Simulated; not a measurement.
RbLaS₂, DFT, PBE, PAW with the program's default frozen-core files, scalar-relativistic, run on 1 thread of Intel(R) Xeon(R) Processor @ 2.70GHz on a shared host.

The cell is a measured one (Crystallography Open Database entry 4030785); the temperature and pressure of the measurement aren't taken into account, and nothing was relaxed. The listed cell was then made from it by scaling, straining or moving an atom.

Command: `dft run input.yaml --threads 1 --pin off --max-ram 4096MiB --backend cpu --events-out ev --progress --plain --runs-dir out`

```yaml
crystal:
  lattice:
    - [2.129949771, 1.2297270736, 7.5790972993]
    - [-2.129949771, 1.2297270736, 7.5790972993]
    - [0.0, -2.4594541472, 7.5790972993]
  atoms:
    - { symbol: Rb, position: [0.0, 0.0, 0.0] }
    - { symbol: La, position: [0.5, 0.5, 0.5] }
    - { symbol: S, position: [0.2337, 0.2337, 0.2337] }
    - { symbol: S, position: [0.7663, 0.7663, 0.7663] }
kpoints:
  mp_grid: { grid: [7, 7, 7] }
scf:
  occupations: { method: fermi_dirac, width: 0.01 }
hamiltonian:
  xc: pbe
  pseudopotentials: { kind: paw }
output:
  forces: true
  stress: true
  eigenvalues: true
  efg: { contact_densities: true }
```

**Question.** How large is the problem that the program sets up?

**Answer.** 44 irreducible k-points, 2317 plane waves at Γ, 20 bands.

**Question.** Estimate the wall time and the peak memory.

**Answer.** 8.7 s of wall time for 6 SCF iterations, with a peak of 0.52 GiB. Times on shared machines scatter by tens of per cent.

**Question.** And the same cell and mesh by all-electron LAPW, asked for forces, stress, eigenvalues, on the same hardware?

**Answer.** 42 s, peak memory 0.56 GiB.
